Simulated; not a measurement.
HfS: how the energy converges with the cutoff

HfS, P1, a = 3.357 Å, b = 3.377 Å, c = 3.405 Å, α, β, γ = 90.0°, 90.5°, 119.0°. The program: PBE, PAW, cutoff varied, Γ-centred 10×10×8 mesh on 2 atoms, Gaussian smearing 0.10 eV; no spin polarisation. Single points at one geometry with displaced atoms, the cutoff alone changed; ΔE is the energy at zero smearing over the run at 600 eV. The runs up to 350 eV lie under the cutoff recommended for these PAW datasets.

```tsv
cutoff (eV)	ΔE (meV/atom)
200	3023.11
250	512.37
300	53.32
350	4.39
420	?
```

Question: Assume ΔE falls exponentially with the cutoff, fit y = ln ΔE against x, the cutoff in eV, to the other rows, and predict the missing value.

Answer: y = 8.014, 6.239, 3.976, 1.479. Means x = 275.0, y = 4.9270; Σ(Δx)² = 12500, ΣΔxΔy = -546.7; the slope is their ratio. y = 16.95 − 0.04374 x, a factor of ten per 53 eV. At 420 eV this gives ΔE = 0.24 meV/atom. The run gave 0.83, a ratio of 0.29. Between neighbouring rows the decay runs from a factor of ten per 46 eV to one per 97 eV, so one exponential is only a rough guide. The fast fall gives way to a slow tail, so a fit to low cutoffs promises convergence too early.

Cost: 6 runs of about 1.9 core-minutes in all, on Intel Xeon Processor @ 2.70GHz (shared hosts).